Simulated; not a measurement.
## GdTl, one cell by several methods

```
Gd Tl
1.0
     3.81356    0.00000    0.00000
     0.00000    3.81356    0.00000
     0.00000    0.00000    3.81356
Gd Tl
1 1
Direct
  0.00000 0.00000 0.00000
  0.50000 0.50000 0.50000
```

Atom numbers follow the list: Gd1, Tl2.

The cell is the one relaxed in the Materials Project (mp-19966), not relaxed further here; entries there can be hypothetical.

Where the f shell is localised, expect the real compound to differ from this run without U.

The magnetic state is the one reached from the start moments; no search over orders was made, so it needn't be the ground state.

No spin–orbit coupling, which matters for the heavy atoms here.

Levels of theory: DFT, LDA, PAW with the program's default frozen-core files, scalar-relativistic; DFT, LDA, all-electron PAW with datasets made for the crystal, scalar-relativistic; DFT, LDA, all-electron LAPW, scalar-relativistic.

For PAW: a Γ-centred 10×10×10 k mesh, Fermi–Dirac smearing of 0.05 eV, cutoff 420 eV, spin-polarised from start moments Gd1 7 μB; the PAW files were made with PBE, and the program remakes their frozen cores for this functional. The crystal-made all-electron datasets (AE datasets) take a cutoff of 280 eV at this cell. LAPW targets a basis error of 0.5 meV/atom. The runs share mesh, smearing and spin set-up. Plane-wave (PAW) pressures include the program's estimate of the Pulay term.

Stress and pressure are positive in compression.

Levels count from the Fermi level.

| quantity | PAW | AE datasets | LAPW |
| --- | --- | --- | --- |
| pressure (GPa) | -3.75 | -3.74 | -3.73 |
| moment of the cell (μB) | 7.193 | 7.190 | 7.190 |
| highest filled spin-up level at R (eV) | -2.582 | -2.580 | -2.580 |
| lowest empty spin-up level at R (eV) | 4.570 | 4.571 | 4.571 |
| highest filled spin-up level at X (eV) | -0.257 | -0.252 | -0.253 |
| lowest empty spin-up level at X (eV) | 0.420 | 0.424 | 0.424 |

PAW's pressure differs from the LAPW value by -0.02 GPa.

Timing: 3 timed runs behind this (inputs of 2 atoms) took 29 s to 1.9 min of wall time each, on one thread of Arm Neoverse V1. Launch command: `dft run input.yaml --threads 1 --pin off --max-ram 3072MiB --backend cpu --events-out ev --progress --plain --runs-dir out`. The hosts were shared, so the times are rough. The program was a development build.
